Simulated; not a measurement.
LaIn3:

```
La In
1.0
     4.77405    0.00000    0.00000
     0.00000    4.77405    0.00000
     0.00000    0.00000    4.77405
La In
1 3
Direct
  0.00000 0.00000 0.00000
  0.50000 0.50000 0.00000
  0.00000 0.50000 0.50000
  0.50000 0.00000 0.50000
```

The cell comes from a database or a generator and needn't be the stable form of this composition.

Base run:

| Quantity | Value |
| --- | --- |
| Program | unnamed code |
| Functional | LDA |
| Potentials or basis | all-electron LAPW, scalar-relativistic |
| Cutoff | 150 eV |
| Density cutoff | 599 eV |
| Basis error allowed | 0.002 eV/atom |
| k mesh | 6 × 6 × 6 |
| Occupations | fermi-dirac, width 0.05 eV |
| Spin | no spin polarisation |

Its results: pressure -3.9 GPa.

Task: The run is repeated on the same cell with these changes: functional from LDA to r2SCAN. What comes out?

Result: Pressure -0.1 GPa.

Not every run made on this cell is shown here.

Wall times with 4 atoms in the input: LDA band structure, 8.1 s; r2SCAN band structure, 10 s. They ran on 4 threads of Arm Neoverse V1. Each time covers all that its run computed. The hosts were shared, so the times are rough. The program was a development build.
